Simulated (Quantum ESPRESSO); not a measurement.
SrFeO3:

```
CELL_PARAMETERS angstrom
3.82881 0.00000 0.00000
0.00000 3.82881 0.00000
0.00000 0.00000 3.82881
ATOMIC_POSITIONS crystal
Sr 0.00000 0.00000 0.00000
Fe 0.50000 0.50000 0.50000
O 0.50000 0.50000 0.00000
O 0.50000 0.00000 0.50000
O 0.00000 0.50000 0.50000
```

The cell is a database's computed one.

* Program: Quantum ESPRESSO 7.5
* Task: phonons
* Functional: LDA
* Potentials or basis: JTH 2.0 LDA
* Cutoff: 735 eV
* Density cutoff: 4408 eV
* k mesh: 7 × 7 × 7
* Occupations: gaussian, width 0.2 eV
* Spin: collinear spin, ferromagnetic start
* Starting moments: [0.0, 3.0, 0.0, 0.0, 0.0] μB
* Form of the LDA correlation: PW92
* Mixing beta: 0.3
* Most SCF iterations: 120
* SCF threshold: 1e-09 Ry

The cell and the atoms were relaxed first, to 10.36 Å³/atom (a = 3.727 Å, b = 3.727 Å, c = 3.727 Å, α = 90.00°, β = 90.00°, γ = 90.00°), and the response was taken there.

Task: Which optical modes does the crystal have at the zone centre, and which show in infrared and Raman spectra?

Result: The optical modes are 3T1u + T2u. Infrared active: 3T1u. None is Raman active.

Optical modes at Γ, degenerate ones joined:
```
cm⁻¹  components  symmetry  active in
 179           3       T1u         IR
 278           3       T2u     silent
 288           3       T1u         IR
 585           3       T1u         IR
```

Caveat: the mesh is thin for the phonons of a metal; a cell with one magnetic atom can't hold antiferromagnetic order, which such compounds often take.

The LDA phonon run behind this took 14 min (wall time) on 4 MPI ranks of AMD EPYC 7R43 (Zen 3). The host was shared with other jobs.
